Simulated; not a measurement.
# ZrB: the effect of functional

The system is ZrB.

```
Zr B
1.0
     0.00000    2.29358    2.29358
     2.29358    0.00000    2.29358
     2.29358    2.29358    0.00000
Zr B
1 1
Direct
  0.00000 0.00000 0.00000
  0.50000 0.50000 0.50000
```

The cell isn't the ideal one: volume scaled by 0.96.

Alike in all runs:

- Program: an electronic-structure code
- Task: single point
- Potentials or basis: all-electron LAPW, scalar-relativistic
- Cutoff: 252 eV (chosen from the basis error)
- Basis error allowed: 0.001 eV/atom
- k mesh: 10 × 10 × 10
- Occupations: fermi-dirac, width 0.05 eV
- Spin: no spin polarisation

Q: One run gave: pressure 36.8 GPa. Which functional did it use?
A. PBEsol
B. LDA
C. r2SCAN

A: B.

| functional | pressure (GPa) |
| --- | --- |
| LDA | 36.8 |
| PBEsol | 41.2 |
| r2SCAN | 49.2 |

Runs at the PBE level aren't shown here.

Timing: 3 timed runs behind this (inputs of 2 atoms) needed 4.4 to 5.8 s of wall time each, on one thread of Intel Xeon Platinum 8488C (Sapphire Rapids). The hosts were shared with other jobs. The program was a development build.
